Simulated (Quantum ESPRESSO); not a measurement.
## LaS: energy against volume and a worked fit

Symmetry: Fm-3m, No. 225, cubic system. Conventional cell: a = 5.854 Å, b = 5.854 Å, c = 5.854 Å, α = 90.00°, β = 90.00°, γ = 90.00°. La (site symmetry m-3m) is surrounded by 6 S at 2.93 Å. S (site symmetry m-3m) is surrounded by 6 La at 2.93 Å.

The cell was scaled at fixed shape and fractions and run with Quantum ESPRESSO, PseudoDojo 0.4.1 SR PBEsol standard, cutoff 1497 eV; PBEsol, k mesh 8 × 8 × 8 on the cell of 2 atoms, fermi-dirac occupations of 0.05 eV, no spin polarisation, no spin-orbit coupling. Energies are those that the program minimises, any entropy of the smearing included. For a metal such a mesh isn't converged to the digits shown.

| V (Å³/atom) | energy over the lowest row (meV/atom) |
| --- | --- |
| 23.5720 | 9.03 |
| 24.0735 | ? |
| 24.5750 | 0.00 |
| 25.0766 | 4.20 |
| 25.5781 | 13.39 |
| 26.0796 | 27.03 |
| 26.5812 | 44.64 |

Problem. Fit the third-order Birch-Murnaghan form, give V0, B0 and B′, and predict the energy left open.

Solution. With y = (V0/V)^(2/3), E = E0 + (9 V0 B0/16) [(y - 1)³ B′ + (y - 1)² (6 - 4y)]. Least squares through the rows shown give V0 = 24.4409 Å³/atom, E0 = -0.21 meV, B0 = 89.58 GPa (1 eV/Å³ = 160.218 GPa) and B′ = 4.56, with a largest miss of 0.01 meV. At V = 24.0735 the form with these constants gives 1.38 meV; the run gave 1.39 meV an atom. Measured volume: 25.05 Å³/atom (arxiv:cond-mat/0701778), so the fit lies -2.4 % from it. The runs are for a static lattice.

The PBEsol equation of state behind this (2 atoms in its input) took 13 min of wall time on one thread of Arm Neoverse V1. The command was `OMP_NUM_THREADS=1 pw.x -in pw.in > pw.out`. The host was shared with other jobs. The version of Quantum ESPRESSO was 7.5.
